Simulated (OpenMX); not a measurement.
# CdTe (F-43m) in OpenMX: a series of runs, part 2 of 2

OpenMX 3.8.5.

## Step 5: Single point, PBE, 33.58 Å³/atom (volume scaled by 1.02)

The input, CdTe.dat:

```
System.CurrrentDirectory             ./
System.Name                          CdTe
DATA.PATH                            ./DFT_DATA13
level.of.stdout                      1
level.of.fileout                     0
Species.Number                       2
<Definition.of.Atomic.Species
  Te  Te7.0-s3p3d2f1         Te_PBE13
  Cd  Cd7.0-s3p2d2f1         Cd_PBE13
Definition.of.Atomic.Species>

Atoms.Number                         2
Atoms.SpeciesAndCoordinates.Unit     FRAC
<Atoms.SpeciesAndCoordinates
    1  Te    0.7500000000    0.7500000000    0.7500000000   8.000  8.000
    2  Cd    0.0000000000    0.0000000000    0.0000000000   6.000  6.000
Atoms.SpeciesAndCoordinates>

Atoms.UnitVectors.Unit               Ang
<Atoms.UnitVectors
     0.0000000000    3.2262257841    3.2262257841
     3.2262257841    0.0000000000    3.2262257841
     3.2262257841    3.2262257841    0.0000000000
Atoms.UnitVectors>

scf.XcType                           GGA-PBE
scf.SpinPolarization                 off
scf.ElectronicTemperature            580.226
scf.maxIter                          100
scf.EigenvalueSolver                 band
scf.Kgrid                            7 7 7
scf.Mixing.Type                      rmm-diisk
scf.Init.Mixing.Weight               0.05
scf.Min.Mixing.Weight                0.001
scf.Max.Mixing.Weight                0.3
scf.Mixing.History                   25
scf.Mixing.StartPulay                8
scf.criterion                        1.0e-8
MD.Type                              nomd
scf.Ngrid                            50 50 50
scf.energycutoff                     500.0
```

Command:

```console
> openmx CdTe.dat -nt 1 > CdTe.std
```

Results (log left out):

```yaml
Free_energy: -4140.9407 eV
Band_gap_on_the_k_mesh: 0.99 eV, direct
```

Caveat: spin-orbit coupling is left out, which moves the levels of the heavy elements; the basis of atomic orbitals isn't converged, which shifts pressures, moduli and gaps.

## Step 6: Single point, PBE, 31.60 Å³/atom (volume scaled by 0.96)

Changes to CdTe.dat since step 5:

```diff
@@ -20,5 +20,5 @@
 <Atoms.UnitVectors
-     0.0000000000    3.2262257841    3.2262257841
-     3.2262257841    0.0000000000    3.2262257841
-     3.2262257841    3.2262257841    0.0000000000
+     0.0000000000    3.1616838793    3.1616838793
+     3.1616838793    0.0000000000    3.1616838793
+     3.1616838793    3.1616838793    0.0000000000
 Atoms.UnitVectors>
```

Potentials or basis: OpenMX 2013 PBE set, Te7.0-s3p3d2f1, Cd7.0-s3p2d2f1, fixed grid of 50 × 50 × 50 points.

Command:

```console
> openmx CdTe.dat -nt 1 > CdTe.std
```

It converged, with:

```
Free energy            : -4140.8101 eV
Band gap on the k mesh : 1.19 eV, direct
```

Caveat: spin-orbit coupling is left out, which moves the levels of the heavy elements; the basis of atomic orbitals isn't converged, which shifts pressures, moduli and gaps.

## Step 7: Single point, PBE, 34.24 Å³/atom (volume scaled by 1.04)

Changes to CdTe.dat since step 6:

```diff
@@ -20,5 +20,5 @@
 <Atoms.UnitVectors
-     0.0000000000    3.1616838793    3.1616838793
-     3.1616838793    0.0000000000    3.1616838793
-     3.1616838793    3.1616838793    0.0000000000
+     0.0000000000    3.2471758892    3.2471758892
+     3.2471758892    0.0000000000    3.2471758892
+     3.2471758892    3.2471758892    0.0000000000
 Atoms.UnitVectors>
```

Command:

```console
> openmx CdTe.dat -nt 1 > CdTe.std
```

Results (log left out):

| Property | Result |
| --- | --- |
| Free energy | -4140.9663 eV |
| Band gap on the k mesh | 0.92 eV, direct |

Caveat: spin-orbit coupling is left out, which moves the levels of the heavy elements; the basis of atomic orbitals isn't converged, which shifts pressures, moduli and gaps.

## Step 8: Single point, PBE, 30.95 Å³/atom (volume scaled by 0.94)

Changes to CdTe.dat since step 7:

```diff
@@ -20,5 +20,5 @@
 <Atoms.UnitVectors
-     0.0000000000    3.2471758892    3.2471758892
-     3.2471758892    0.0000000000    3.2471758892
-     3.2471758892    3.2471758892    0.0000000000
+     0.0000000000    3.1395734784    3.1395734784
+     3.1395734784    0.0000000000    3.1395734784
+     3.1395734784    3.1395734784    0.0000000000
 Atoms.UnitVectors>
```

Command:

```console
> openmx CdTe.dat -nt 1 > CdTe.std
```

It converged, with:

| Property | Result |
| --- | --- |
| Free energy | -4140.7443 eV |
| Band gap on the k mesh | 1.26 eV, direct |

Caveat: spin-orbit coupling is left out, which moves the levels of the heavy elements; the basis of atomic orbitals isn't converged, which shifts pressures, moduli and gaps.

## Step 9: Single point, PBE, 34.90 Å³/atom (volume scaled by 1.06)

Changes to CdTe.dat since step 8:

```diff
@@ -20,5 +20,5 @@
 <Atoms.UnitVectors
-     0.0000000000    3.1395734784    3.1395734784
-     3.1395734784    0.0000000000    3.1395734784
-     3.1395734784    3.1395734784    0.0000000000
+     0.0000000000    3.2678590959    3.2678590959
+     3.2678590959    0.0000000000    3.2678590959
+     3.2678590959    3.2678590959    0.0000000000
 Atoms.UnitVectors>
```

Potentials or basis: OpenMX 2013 PBE set, Te7.0-s3p3d2f1, Cd7.0-s3p2d2f1, fixed grid of 50 × 50 × 50 points.

Command:

```console
> openmx CdTe.dat -nt 1 > CdTe.std
```

Results (log left out):

* Free energy: -4140.9837 eV
* Band gap on the k mesh: 0.86 eV, direct

Caveat: spin-orbit coupling is left out, which moves the levels of the heavy elements; the basis of atomic orbitals isn't converged, which shifts pressures, moduli and gaps.

## Step 10: Equation of state, PBE

Potentials or basis: OpenMX 2013 PBE set, Te7.0-s3p3d2f1, Cd7.0-s3p2d2f1, fixed grid of 50 × 50 × 50 points.

This step only gathers the single runs of the series.

What came out:

```yaml
Equilibrium_volume: "36.47 Å³/atom (rough: see the caveat)"
Bulk_modulus: 35 GPa (rough)
```

Energy against volume, from the lowest point:
| volume (Å³/atom) | energy (meV/atom) |
| --- | --- |
| 30.947 | 119.69 |
| 31.605 | 86.78 |
| 32.263 | 59.92 |
| 32.922 | 38.48 |
| 33.580 | 21.48 |
| 34.239 | 8.71 |
| 34.897 | 0.00 |

Caveat: the minimum lies near or beyond the end of the volumes run; volumes in these bases differ from converged ones by about 1 %, for some elements by several; the basis of atomic orbitals isn't converged, which shifts pressures, moduli and gaps.

## Step 11: Comparison with measurements

Step 2. Against the measured gap of CdTe, 1.607 eV (0 K; a printed reference work, data compilation), the calculated 1.05 eV is off by -0.55 eV. Spin-orbit coupling on Cd, Te is left out. The value is that of PBE in an atomic basis (OpenMX 2013 PBE set, Te7.0-s3p3d2f1, Cd7.0-s3p2d2f1, grid cutoff 500 Ry), whose error adds to the functional's,, without temperature or zero-point motion. Semilocal functionals fall short of measured gaps as a rule.
